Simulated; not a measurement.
Crystal: ZnCl2.

```
Zn Cl
1.0
     1.88700    1.08946    5.92167
    -1.88700    1.08946    5.92167
     0.00000   -2.17892    5.92167
Zn Cl
1 2
Direct
  0.00000 0.00000 0.00000
  0.75000 0.75000 0.75000
  0.25000 0.25000 0.25000
```

Base run:

- Program: an electronic-structure code
- Functional: PBEsol
- Potentials or basis: built-in PAW
- Cutoff: 420 eV (not typed: the program's choice for these potentials)
- k mesh: 8 × 8 × 8
- Occupations: gaussian, width 0.02 eV
- Spin: no spin polarisation

Its results: band gap on the k mesh 3.03 eV, indirect (least direct gap 3.10 eV); pressure -8.1 GPa; largest force 1.277 eV/Å.

**Question.** The run is repeated on the same cell with these changes: functional from PBEsol to PBE. What comes out?

**Answer.** Band gap on the k mesh 3.14 eV, indirect (least direct gap 3.20 eV); pressure -5.8 GPa; largest force 1.107 eV/Å.

PBE binds less tightly than PBEsol, so the same cell stands under more pressure.

Caveats: the cell's inner coordinates are idealised or old, which leaves forces on the atoms; the PAW data sets come from PBE, with cores solved anew for the run's functional, which leaves a small shift of forces and pressure (some runs).

A k mesh can miss the band edges.

Wall-clock times with 3 atoms in the input: PBE single point, 2.9 s; PBEsol single point, 3 s. They ran on 2 threads of Arm Neoverse V1. Launch command: `dft run input.yaml --threads 2 --pin off --max-ram 5632MiB --backend cpu --events-out ev --progress --plain --runs-dir out`. Each time covers all that its run computed. The hosts were shared, and the program was a development build.
